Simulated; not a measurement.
Runs of the program on PtS2. The structure is trigonal, space group P-3m1 (No. 164). Conventional cell: a = 3.543 Å, b = 3.543 Å, c = 5.039 Å, α = 90.00°, β = 90.00°, γ = 120.00°. Around Pt (site symmetry -3m) lie 6 S at 2.34 Å. S (site symmetry 3m) has 3 Pt at 2.34 Å as nearest neighbours.

```csv
task,level,spin,cell,k mesh,points for each segment of the path,gap on the mesh (eV),pressure (GPa),relaxed volume (Å³/atom),largest force (eV/Å)
band structure,revPBE,off,as given,9 × 9 × 5,14,1.06,13.6,-,1.30
band structure,LDA,"SOC, no magnetisation",as given,7 × 7 × 4,14,0.77,3.6,-,0.82
relaxation of cell and atoms,RPBE,off,relaxed,9 × 9 × 5,-,1.72,0.0,27.23,-
band structure,PBEsol,"SOC, no magnetisation",as given,7 × 7 × 4,14,0.81,(c),-,0.97
relaxation of cell and atoms,revPBE,off,relaxed,9 × 9 × 5,-,(a),0.0,29.45,-
relaxation of cell and atoms,revPBE+D3(BJ),off,relaxed,9 × 9 × 5,-,-,0.0,16.42,-
relaxation of cell and atoms,LDA,off,relaxed,9 × 9 × 5,-,none,0.0,16.60,-
band structure,RPBE,off,as given,9 × 9 × 5,14,1.07,(b),-,1.32
```

Alike in all rows: potentials or basis built-in PAW; cutoff (eV) 420; smearing fermi-dirac 0.05 eV.

Task: Fill in the values left out.

Result: (a) 1.77; (b) 14.3; (c) 6.4.

Caveats: the PAW data sets come from PBE, with cores solved anew for the run's functional, which leaves a small shift of forces and pressure; spin-orbit coupling is left out, which moves the levels of the heavy elements (some runs); the plane-wave basis is chosen anew once the cell has moved, so the energies of steps on either side of that aren't comparable (some runs); forces of over 1 eV/Å show positions far from the minimum, so gaps and moduli don't describe the material at rest (some runs); the volume moved by over 15 % (some runs); odd divisions of the mesh miss points on the zone boundary, where band edges often lie, so the gap on the mesh can be too wide (some runs); this functional lacks dispersion, which binds the layers, so the pressure and a relaxed spacing across them are unreliable, and here the layers came unbound (some runs).

A k mesh can miss the band edges, and rows without SOC leave out spin-orbit coupling on Pt.

A gap of «none» marks a metal or a gap under the smearing width.

Runs at the PBE level aren't shown here.

Run times: 8 timed runs behind this (inputs of 3 atoms) needed 2.2 to 38 s of wall time each (median 13 s), on 2 threads of various Arm Neoverse and Intel Xeon processors. Among them: RPBE band structure, 2.2 s; revPBE band structure, 2.9 s; LDA cell relaxation, 7.4 s; RPBE cell relaxation, 18 s; revPBE cell relaxation, 28 s; LDA band structure with spin-orbit coupling, 38 s. Launch command: `dft run input.yaml --threads 2 --pin off --max-ram 5632MiB --backend cpu --events-out ev --progress --plain --runs-dir out`. This isn't a like-for-like benchmark. The hosts were shared, so the times are rough. The program was a development build.
